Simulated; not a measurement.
## Relaxation of TiZn

The calculation used DFT PBE, scalar-relativistic, plane waves, PAW. Run with 420 eV cutoff, 14×14×14 k-mesh, Gaussian smearing of 0.10 eV, no spin polarisation.

What was changed: uniaxial strain along a, with b, c and atoms relaxed: -4.5 %.

Command:

```bash
dft run input.yaml --threads 1 --pin off --max-ram 1331MiB --backend cpu --events-out ev --progress --plain --runs-dir out
```

Input:

```yaml
crystal:
  lattice:
    - [3.0038509183, 0.0, 0.0]
    - [0.0, 3.1807793101, 0.0]
    - [0.0, 0.0, 3.1807793101]
  atoms:
    - { symbol: Ti, position: [0.5, 0.5, 0.5] }
    - { symbol: Zn, position: [0.0, 0.0, 0.0] }
basis:
  ecutwfc: 420
kpoints:
  mp_grid: { grid: [14, 14, 14] }
hamiltonian:
  xc: pbe
scf:
  occupations: { method: gaussian, width: 0.1 }
output:
  forces: true
  stress: true
  eigenvalues: true
relax:
  adjacent_minimum: "off"
  f_tol: 0.008
  max_steps: 40
  cell: { stress_tol: 0.015, fix: [a, angles] }
```

F is the free energy. Steps run on the plane waves of an earlier cell, but the last one, and at times one on the way, on a freshly chosen basis, so a repeated geometry can differ a little in energy. The held parts of the cell keep their stress, so P needn't end at zero.

Steps:

| step | F − F(1) (eV) | largest force component (eV/Å) | V (Å³/atom) | P (GPa) |
| --- | --- | --- | --- | --- |
| 1 | 0.0000 | 0.000 | 15.196 | 2.92 |
| 2 | -0.0032 | 0.000 | 15.479 | 0.71 |
| 3 | -0.0032 | 0.000 | 15.458 | 0.87 |
| 4 | -0.0034 | 0.000 | 15.458 | 0.87 |

Relaxed structure:

```yaml
crystal:
  lattice:
    - [3.00385, 0.00000, 0.00000]
    - [0.00000, 3.20813, 0.00000]
    - [0.00000, 0.00000, 3.20813]
  atoms:
    - { symbol: Ti, position: [0.50000, 0.50000, 0.50000] }
    - { symbol: Zn, position: [0.00000, 0.00000, 0.00000] }
```

The structure is tetragonal, space group P4/mmm (No. 123). The conventional cell has a = 3.208 Å, b = 3.208 Å, c = 3.004 Å, α = 90.00°, β = 90.00°, γ = 90.00°. Ti (site symmetry 4/mmm) has 8 Zn at 2.72 Å and 2 Ti at 3.00 Å as nearest neighbours. Around Zn (site symmetry 4/mmm) lie 8 Ti at 2.72 Å and 2 Zn at 3.00 Å.

The run converged. The run took of the order of 40 core-seconds.